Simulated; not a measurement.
Te2Pd:

```xyz
3
Lattice="4.0280 0.0000 0.0000 -2.0140 3.4884 0.0000 0.0000 0.0000 5.1180" Properties=species:S:1:pos:R:3 pbc="T T T"
Te    0.0000    2.3256    1.2795
Te    2.0140    1.1628    3.8385
Pd    0.0000    0.0000    0.0000
```

Base run:

```yaml
Program: an electronic-structure code
Functional: LDA
Potentials_or_basis: built-in PAW
Cutoff: "420 eV (not typed: the program's choice for these potentials)"
k_mesh: 8 × 8 × 5
Occupations: fermi-dirac, width 0.05 eV
Spin: no spin polarisation
```

Its results: band gap on the k mesh none (metal or under the smearing width); pressure 0.9 GPa; largest force 0.615 eV/Å.

Q: The run is repeated on the same cell with these changes: functional from LDA to PBEsol. What comes out?

A: Band gap on the k mesh none (metal or under the smearing width); pressure 3.1 GPa; largest force 0.767 eV/Å.

PBEsol binds less tightly than LDA, so the same cell stands under more pressure.

Caveats: spin-orbit coupling is left out, which moves the levels of the heavy elements; the PAW data sets come from PBE, with cores solved anew for the run's functional, which leaves a small shift of forces and pressure.

Wall-clock times with 3 atoms in the input: LDA band structure, 5.4 s; PBEsol band structure, 7.4 s. They ran on 2 threads of Arm Neoverse V2. This isn't a like-for-like benchmark. The hosts were shared, and the program was a development build.
